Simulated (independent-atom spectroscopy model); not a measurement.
Calculated thin-foil intensities (RBEB ionisation, xraylib yields and rates) for an ideal detector. Only a fixed set of main lines is modelled (Kα, Kβ; from Sc Lℓ, Lη, Lα, Lβ1-4,6,15, Lγ1-3; from Gd Mα and Mβ, which are rough), and Siegbahn partners within 80 eV are merged at their weighted mean. Lines under 0.5 % are left out. Conditions: 120 keV beam, spectrum up to 20 keV.

Question: Which composition gives this spectrum?

```
energy (keV)  relative intensity
       2.377                 3.7
       2.519                 1.1
       2.696               100.0
       2.834                36.3
       2.906                 8.4
       2.923                0.69
       3.001                 6.7
       3.144                 2.5
       3.364                 1.4
       4.289                 1.1
       4.838                28.6
       5.263                12.6
       5.276                 1.9
       5.363                 2.9
       5.613                 4.6
       6.054                 2.1
       6.335                 1.1
```

In this model the signal per atom, relative to the largest, is 1.00 for the peak at 2.696, 0.858 for the peak at 4.838.

A. Ce₃Rh₂
B. CeRh₂
C. CeRh₃
D. CeRh

Answer: C. Assignments: 2.377 Rh Lℓ, 2.519 Rh Lη, 2.696 Rh Lα1,2, 2.834 Rh Lβ1, 2.906 Rh Lβ3,4, 2.923 Rh Lβ6, 3.001 Rh Lβ2,15, 3.144 Rh Lγ1, 3.364 Rh Lγ2,3, 4.289 Ce Lℓ, 4.838 Ce Lα1,2, 5.263 Ce Lβ1, 5.276 Ce Lβ4, 5.363 Ce Lβ3, 5.613 Ce Lβ2,15, 6.054 Ce Lγ1, 6.335 Ce Lγ2,3. Intensity over signal per atom gives Rh 100.0/1.00 ≈ 100, Ce 28.6/0.858 ≈ 33, in the ratio 3 : 1.
